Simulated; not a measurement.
**TiS3: the band gap up the ladder of functionals**

One table from this session's results is given with a row withheld; the runs are named, their logs left out.

The runs shown are made with an electronic-structure code. PAW datasets, plane waves. (Simulation; spin polarisation is off.)

### The structure to begin with

The cell was relaxed beforehand with r2SCAN+rVV10.

It is monoclinic, P2_1/m (No. 11); conventional cell a = 4.996 Å, b = 3.403 Å, c = 8.817 Å, β = 97.4°, 18.58 Å³ an atom. Near Ti stand 8 S at 2.46–2.66 Å; near S stand 1 S at 2.04 Å and 2 Ti at 2.48 Å; near S stand 4 Ti at 2.46–2.66 Å; near S stand 1 S at 2.04 Å and 2 Ti at 2.49 Å.

Coordinates:

```xyz
8
Lattice="4.9964 0.0000 0.0082 0.0000 3.4031 0.0000 -1.1566 0.0000 8.7403" Properties=species:S:1:pos:R:3 pbc="T T T"
Ti    1.2454    0.8508    1.3342
Ti    2.5945    2.5523    7.4143
S     1.5675    0.8508    5.9296
S     2.2724    2.5523    2.8189
S     3.7487    0.8508    0.4439
S     0.0912    2.5523    8.3046
S     3.6029    0.8508    5.9041
S     0.2370    2.5523    2.8444
```

Set-up of the first run:

input.yaml

```yaml
crystal:
  lattice:
    - [4.9964461557, 0.0, 0.0081752129]
    - [0.0, 3.4030846574, 0.0]
    - [-1.156584005, 0.0, 8.7403397258]
  atoms:
    - { symbol: Ti, position: [0.2845265786, 0.25, 0.152384753] }
    - { symbol: Ti, position: [0.7154734214, 0.75, 0.847615247] }
    - { symbol: S, position: [0.4706615076, 0.25, 0.6779756704] }
    - { symbol: S, position: [0.5293384924, 0.75, 0.3220243296] }
    - { symbol: S, position: [0.7618575074, 0.25, 0.0500769711] }
    - { symbol: S, position: [0.2381424926, 0.75, 0.9499230289] }
    - { symbol: S, position: [0.8772581294, 0.25, 0.6746777056] }
    - { symbol: S, position: [0.1227418706, 0.75, 0.3253222944] }
kpoints:
  mp_grid: { grid: [6, 8, 4] }
  band_path:
    path:
      - [0.0, 0.0, 0.0]
      - [6.720262713896e-36, 0.5, 8.552135640662e-18]
      - [-4.843653286964e-21, 0.5, 0.5]
      - [-4.843653286964e-21, -4.284389463407e-35, 0.5]
      - [0.0, 0.0, 0.0]
      - [-0.5, 2.519080649049e-19, 0.5]
      - [-0.5, 0.5, 0.5]
      - [6.720262713896e-36, 0.5, 8.552135640662e-18]
      - [-0.5, 0.5, -1.996803420774e-17]
      - [-0.5, 2.519080649049e-19, -1.996803420774e-17]
      - [0.0, 0.0, 0.0]
    npoints: 10
hamiltonian:
  xc: pbe
scf:
  occupations: { method: fermi_dirac, width: 0.02 }
  n_extra_bands: 6
output:
  forces: true
  stress: true
  eigenvalues: true
  write_density: true
  write_potential: true
  elf: true
  volumetric_format: npy
```

Command:

```console
$ dft run input.yaml --threads 2 --pin off --max-ram 20275MiB --backend cpu --events-out ev --progress --plain --runs-dir out
```

Among the steps run: PBE band path; Single point with r2SCAN; Single point with HSE06; PBE0.

One of the session's tables, all rows but one given; the rest of the session is left out.

```
 level  gap (eV)
   PBE      0.24
r2SCAN      0.50
 HSE06      1.08
  PBE0         ?
```

Estimate the missing values for PBE0.

**Answer.** gap (eV): 1.78. In the column «gap (eV)» it is the highest.

Meshes: PBE 6×8×4, r2SCAN 6×8×4, HSE06 4×4×2, PBE0 4×4×2

What this shows: The gap runs from 0.24 eV (PBE) to 1.78 eV (PBE0). PBE reaches 22 % of the HSE06 value, and r2SCAN 46 %. PBE0 lies 0.70 eV above HSE06, which differs from it by screening the long-range exchange.

Caveats from the session: Warnings in the runs' records: stress scf threshold loose, stress exchange threshold loose.

Wall time of the runs with 8 atoms in the input: PBE band structure, 12 s on 2 threads; r2SCAN single point, 17 s on 2 threads; PBE0 single point, 71 s on one NVIDIA H100 GPU, with 2 threads; HSE06 single point, 98 s on one NVIDIA H100 GPU, with 2 threads. They ran on 2 threads of AMD EPYC 7R13 (Zen 3), plus one NVIDIA H100 GPU for 2 of the runs. Each time covers all that its run computed. The hosts were shared, so the times are rough. The program was a development build.
